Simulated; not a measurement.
## How far is PAW off for ZrBr?

```xyz
4
Lattice="1.7516 1.0113 9.3570 -1.7516 1.0113 9.3570 0.0000 -2.0225 9.3570" Properties=species:S:1:pos:R:3 pbc="T T T"
Zr    0.0000    0.0000    5.8725
Zr    0.0000    0.0000   22.1985
Br    0.0000    0.0000   10.9954
Br    0.0000    0.0000   17.0756
```

Atom numbers follow the list: Zr1, Zr2, Br3, Br4.

The cell is COD entry 4343762, as deposited and not checked against the literature; nothing was relaxed.

Methods: DFT, PBE, PAW with the program's default frozen-core files, scalar-relativistic; DFT, PBE, all-electron LAPW, scalar-relativistic.

For PAW: a Γ-centred 10×10×10 k mesh, Fermi–Dirac smearing of 0.02 eV, cutoff 420 eV, no spin polarisation. LAPW targets a basis error of 0.5 meV/atom. The runs share mesh, smearing and spin set-up. Plane-wave (PAW) pressures include the program's estimate of the Pulay term.

Stress and pressure are positive in compression.

Levels count from the Fermi level.

PAW results:

```
                       quantity     PAW
                 pressure (GPa)    2.33
                stress xx (GPa)    2.22
                stress zz (GPa)    2.54
         force on Zr1, z (eV/Å)  -0.636
         force on Br3, z (eV/Å)  -0.292
highest filled level at S2 (eV)  -1.053
  lowest empty level at S2 (eV)   0.963
 highest filled level at Γ (eV)  -1.430
   lowest empty level at Γ (eV)   0.260
highest filled level at H0 (eV)  -1.051
  lowest empty level at H0 (eV)   0.947
```

Problem. What does all-electron LAPW give for the same quantities?

Solution. 
```csv
quantity,LAPW
pressure (GPa),2.33
stress xx (GPa),2.23
stress zz (GPa),2.55
"force on Zr1, z (eV/Å)",-0.636
"force on Br3, z (eV/Å)",-0.292
highest filled level at S2 (eV),-1.054
lowest empty level at S2 (eV),0.962
highest filled level at Γ (eV),-1.431
lowest empty level at Γ (eV),0.259
highest filled level at H0 (eV),-1.052
lowest empty level at H0 (eV),0.946
```

Run times: of two timed runs behind this (inputs of 4 atoms), the shorter took 32 s of wall time and the longer 1.8 min, on one thread (processor not recorded). Launch command: `dft run input.yaml --threads 1 --pin off --max-ram 3072MiB --backend cpu --events-out ev --progress --plain --runs-dir out`. The program was a development build.
